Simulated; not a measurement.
K₂CO₃: what a change does to the field gradients

Base: a computed structure from the Materials Project (it need not be an observed phase), its atoms then relaxed with PBE in this cell.

```
CELL_PARAMETERS angstrom
5.74213 0.00000 0.00000
-2.87106 4.97283 0.00000
0.00000 0.00000 6.81586
ATOMIC_POSITIONS crystal
K 0.66667 0.33333 0.75000
K 0.33333 0.66667 0.25000
K 0.00000 0.00000 0.50000
K 0.00000 0.00000 0.00000
C 0.33333 0.66667 0.75000
C 0.66667 0.33333 0.25000
O 0.59435 0.79717 0.75000
O 0.40565 0.20283 0.25000
O 0.79717 0.59435 0.25000
O 0.20283 0.79717 0.75000
O 0.20283 0.40565 0.75000
O 0.79717 0.20283 0.25000
```

Atoms are numbered from 1 in the order listed; like atoms form one site, named after its first atom.

The numbers come from a DFT calculation (PBE, plane waves and PAW, scalar-relativistic, 420 eV cutoff, Γ-centred 4×4×3 k-points, Fermi–Dirac smearing 0.02 eV).

Question: Variant: z stretched by 4 %, ions at fixed fractional positions. What happens to the gradients (10²¹ V/m²)?

Answer: 

| site | atoms | V_zz base | η base | V_zz variant | η variant |
| --- | --- | --- | --- | --- | --- |
| K1 | 1, 2 | 4.33 | 0.00 | 4.60 | 0.00 |
| K3 | 3, 4 | -0.49 | 0.00 | -1.04 | 0.00 |
| C | 5, 6 | 2.62 | 0.00 | 2.64 | 0.00 |
| O | 7, 8, 9, 10, 11, … | -11.64 | 0.99 | -11.67 | 0.99 |

The largest change of V_zz is on K3, from -0.49 to -1.04. In per cent, |V_zz| changes by +6 on K, +1 on C, 0 on O (all sites that start above 0.5).

Cost: of two timed runs behind this (inputs of 12 atoms), the shorter took 8.5 s of wall time and the longer 13 s, on one thread of Arm Neoverse V1. Launch command: `dft run input.yaml --threads 1 --pin off --max-ram 3072MiB --backend cpu --events-out ev --progress --plain --runs-dir out`. The hosts were shared with other jobs. The program was a development build.
